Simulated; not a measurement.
# SnI4 — electric field gradients

The cell is a COD entry, atoms as given.

Space group Pa-3 (No. 205); a = 12.2600 Å.

```
site  Wyckoff  site symmetry       x       y       z
  Sn       8c            .3.  0.1250  0.1250  0.1250
  I9       8c            .3.  0.2520  0.2520  0.2520
 I17      24d              1  0.9980  0.9980  0.2520
```

One atom of each set is listed.

Level of theory: DFT, PBE, plane waves and PAW, scalar-relativistic, 420 eV cutoff, Γ-centred 3×3×3 k-points, Fermi–Dirac smearing 0.02 eV.

Conventions: |V_zz| ≥ |V_yy| ≥ |V_xx|, η = (V_xx − V_yy)/V_zz, C_Q = eQV_zz/h.

I-127: I = 5/2, Q = -688.2 mb. Quadrupole moments are those of Pyykkö's year-2017 table.

```json
{"site": "Sn", "atoms": "8", "first shell": "4 I at 2.70 Å", "V_xx, V_yy, V_zz (10²¹ V/m²)": "0.004, 0.004, -0.007", "η": "0.00", "C_Q (MHz)": "–"}
{"site": "I9", "atoms": "8", "first shell": "1 Sn at 2.70 Å", "V_xx, V_yy, V_zz (10²¹ V/m²)": "-42.7, -42.7, 85.3", "η": "0.00", "C_Q (MHz)": "-1420"}
{"site": "I17", "atoms": "24", "first shell": "1 Sn at 2.70 Å", "V_xx, V_yy, V_zz (10²¹ V/m²)": "-42.6, -42.6, 85.2", "η": "0.00", "C_Q (MHz)": "-1417"}
```

An axis of threefold or higher order runs through Sn and I9, so V_zz lies along it and η is zero. At I17 V_zz points along its bond to Sn (within 1°).

Sn has no stable isotope with a ground-state quadrupole moment in the table, so no C_Q is given.

The values hang on the deposited positions: relaxing the atoms moves V_zz on Sn from -0.007 to -0.43. Without spin–orbit coupling the gradients at and beside I can be off by some per cent, at some sites by more.

Hardware: 4 threads of Arm Neoverse V1 (aarch64; 8 cores open to the job, memory cap 8.0 GiB, no GPU), a shared host with a load of 0.5 a core. Wall time 2.4 min, CPU time 9.4 min, peak memory 5.9 GiB.
